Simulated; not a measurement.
**CsPbF3: the band gap up the ladder of functionals**

The task here is to estimate one member of a computed series from the others.

The runs shown are made with an electronic-structure code. PAW datasets, plane waves. The values are computed, spin-unpolarised, and not measurements.

**The cell**

The cell was relaxed beforehand with r2SCAN.

It is cubic, Pm-3m (No. 221); a = 4.834 Å in the conventional setting, 22.60 Å³ an atom. Around Cs lie 12 F at 3.42 Å; around Pb lie 6 F at 2.42 Å; around F lie 2 Pb at 2.42 Å and 4 Cs at 3.42 Å.

The structure in full:

```
Cs Pb F
1.0
     4.83431    0.00000    0.00000
     0.00000    4.83431    0.00000
     0.00000    0.00000    4.83431
Cs Pb F
1 1 3
Direct
  0.50000 0.50000 0.50000
  0.00000 0.00000 0.00000
  0.00000 0.50000 0.00000
  0.00000 0.00000 0.50000
  0.50000 0.00000 0.00000
```

Set-up of the first run:

input.yaml

```yaml
crystal:
  lattice:
    - [4.8343059237, 0.0, 0.0]
    - [0.0, 4.8343059237, 0.0]
    - [0.0, 0.0, 4.8343059237]
  atoms:
    - { symbol: Cs, position: [0.5, 0.5, 0.5] }
    - { symbol: Pb, position: [0.0, 0.0, 0.0] }
    - { symbol: F, position: [0.0, 0.5, 0.0] }
    - { symbol: F, position: [0.0, 0.0, 0.5] }
    - { symbol: F, position: [0.5, 0.0, 0.0] }
kpoints:
  mp_grid: { grid: [6, 6, 6] }
  band_path:
    path:
      - [[0.0, 0.0, 0.0], [3.884158147181e-51, 0.5, -1.991940492373e-35], [0.5, 0.5, -1.560353385692e-34], [0.0, 0.0, 0.0], [0.5, 0.5, 0.5], [3.884158147181e-51, 0.5, -1.991940492373e-35]]
      - [[0.5, 0.5, 0.5], [0.5, 0.5, -1.560353385692e-34]]
    npoints: 10
hamiltonian:
  xc: pbe
scf:
  occupations: { method: fermi_dirac, width: 0.02 }
  n_extra_bands: 5
output:
  forces: true
  stress: true
  eigenvalues: true
```

Command:

```sh
$ dft run input.yaml --threads 2 --pin off --max-ram 20275MiB --backend cpu --events-out ev --progress --plain --runs-dir out
```

Steps of the session up to this table: Band structure with PBE; r2SCAN at the same geometry; HSE06; PBE+SOC; PBE0 at the same geometry; Single point with LDA; DDH-PBE0; LC-ωPBE at the same geometry.

One table of the session follows, with a row left open; its other results are not shown here.

| level | gap (eV) |
| --- | --- |
| PBE | 2.79 |
| r2SCAN | 3.19 |
| HSE06 | 3.82 |
| PBE+SOC | ? |
| PBE0 | 4.51 |
| LDA | 2.63 |
| DDH-PBE0 | 5.11 |
| LC-ωPBE | 8.48 |

Q: Estimate the row for PBE+SOC from the others.

As computed: gap (eV): 1.69. In the column «gap (eV)» it is the lowest.

Meshes: PBE 6×6×6, r2SCAN 6×6×6, HSE06 4×4×4, PBE+SOC 6×6×6, PBE0 4×4×4, LDA 6×6×6, DDH-PBE0 4×4×4, LC-ωPBE 4×4×4.

In words: PBE+SOC gives the least gap, 1.69 eV, and LC-ωPBE the largest, 8.48 eV. Against HSE06, PBE is short by 1.03 eV, at 73 % of it, and r2SCAN 83 %. PBE0 lies 0.69 eV above HSE06, which differs from it by screening the long-range exchange.

To keep in mind: Warnings in the runs' records: stress scf threshold loose, stress exchange threshold loose.

Cost: 8 timed runs behind this (inputs of 5 atoms) took 1.7 to 46 s of wall time each (median 19 s), on 2 threads of AMD EPYC 7R13 (Zen 3), plus one NVIDIA H100 GPU for 5 of the runs. Of these: LDA single point, 1.7 s on 2 threads; PBE band structure, 2.9 s on 2 threads; r2SCAN single point, 3.8 s on 2 threads; LC-wPBE single point, 22 s on one NVIDIA H100 GPU, with 2 threads; HSE06 single point, 24 s on one NVIDIA H100 GPU, with 2 threads; PBE0 single point, 25 s on one NVIDIA H100 GPU, with 2 threads. Each time covers all that its run computed. The hosts were shared, so the times are rough. The program was a development build.
